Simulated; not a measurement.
Write a Python script for the program through its Python package that makes a scan of the energy under strain of LuAl₂, space group Fd-3m. Level of theory (first run): PBE, PAW, cutoff 520 eV, 8×8×8 k-points, Fermi-Dirac smearing of 0.05 eV.

```
Lu Al
1.0
     0.00000    3.85617    3.85617
     3.85617    0.00000    3.85617
     3.85617    3.85617    0.00000
Lu Al
2 4
Direct
  0.50000 0.50000 0.50000
  0.75000 0.75000 0.75000
  0.12500 0.12500 0.12500
  0.62500 0.12500 0.12500
  0.12500 0.62500 0.12500
  0.12500 0.12500 0.62500
```

Script `run_strain.py`:
```python
"""A rhombohedral strain scan of LuAl2."""

import argparse
import warnings

import dft as az
import numpy as np

parser = argparse.ArgumentParser(description="A rhombohedral strain scan of LuAl2.")
parser.add_argument("--filling", required=True, help="how the bands are filled")
parser.add_argument("--functional", required=True, help="exchange-correlation functional")
parser.add_argument("--cutoff-ev", type=float, required=True, help="plane-wave cutoff (eV)")
parser.add_argument("--kmesh", type=int, nargs=3, required=True, help="k-point sampling")
args = parser.parse_args()

vectors0 = np.array([
    [0.0, 3.856165, 3.856165],
    [3.856165, 0.0, 3.856165],
    [3.856165, 3.856165, 0.0],
])
sites = [
    ("Lu", [0.5, 0.5, 0.5]),
    ("Lu", [0.75, 0.75, 0.75]),
    ("Al", [0.125, 0.125, 0.125]),
    ("Al", [0.625, 0.125, 0.125]),
    ("Al", [0.125, 0.625, 0.125]),
    ("Al", [0.125, 0.125, 0.625]),
]


def crystal_on(cell):
    crystal = az.Crystal(lattice=az.Lattice.of(cell))
    for symbol, position in sites:
        crystal = crystal.atom(symbol, position)
    return crystal

warnings.simplefilter("ignore", az.DeckWarning)

# clamped ions: the fractional positions stay as typed
values = np.linspace(-0.03, 0.03, 5)
energies = []
for d in values:
    strain = d / 2 * (np.ones((3, 3)) - np.eye(3))
    cell = vectors0 @ (np.eye(3) + strain)
    job = crystal_on(cell).calculation()
    job = job.occupations(args.filling, width=50 * az.meV).functional(args.functional)
    job = job.basis(args.cutoff_ev)
    job = job.kpoints(*args.kmesh)
    report = job.run().report
    energies.append(report["free_energy_ev"] / len(sites))
    print(f"d = {d:+.4f}  F = {energies[-1]:.5f} eV/atom")
energies = np.array(energies)

for value, e in zip(values, energies):
    print(f"strain {value:7.3f}   E - Emin = {1000 * (e - energies.min()):9.3f} meV/atom")
curvature = 2 * np.polyfit(values, energies, 3)[1]
volume = abs(np.linalg.det(vectors0)) / len(sites)
print(f"d2E/dd2 over the volume: {curvature / volume * 160.21766:.1f} GPa")
```

```console
$ python run_strain.py --filling Fermi-Dirac --functional pbe --cutoff-ev 520.0 --kmesh 8 8 8
d = -0.0300  F = -5269.61491 eV/atom
d = -0.0150  F = -5269.62266 eV/atom
d = +0.0000  F = -5269.62513 eV/atom
d = +0.0150  F = -5269.62282 eV/atom
d = +0.0300  F = -5269.61613 eV/atom
strain  -0.030   E - Emin =    10.220 meV/atom
strain  -0.015   E - Emin =     2.471 meV/atom
strain   0.000   E - Emin =     0.000 meV/atom
strain   0.015   E - Emin =     2.318 meV/atom
strain   0.030   E - Emin =     9.009 meV/atom
d2E/dd2 over the volume: 179.2 GPa
```

Against the unstrained cell the energy per atom changes by +10.22 meV at one end of the scan and +9.01 meV at the other, and its second derivative over the volume is 179.2 GPa.

Reading the output:
- Absolute energies stand on the zero of these potentials, so only differences at equal settings mean something.
- The curvature belongs to this strain pattern and to the cell's stress; it equals a single elastic constant only for simple patterns.
- In a metal a curvature from energy changes of a few meV or less hangs on mesh and smearing, in size and even in sign.
- This cell is a computed structure, which may not be the phase found in nature.
- The ions keep their fractional positions (clamped ions).
- It ran for 69 s on 1 thread of Arm Neoverse V2, on a shared host, peak memory 0.63 GiB.
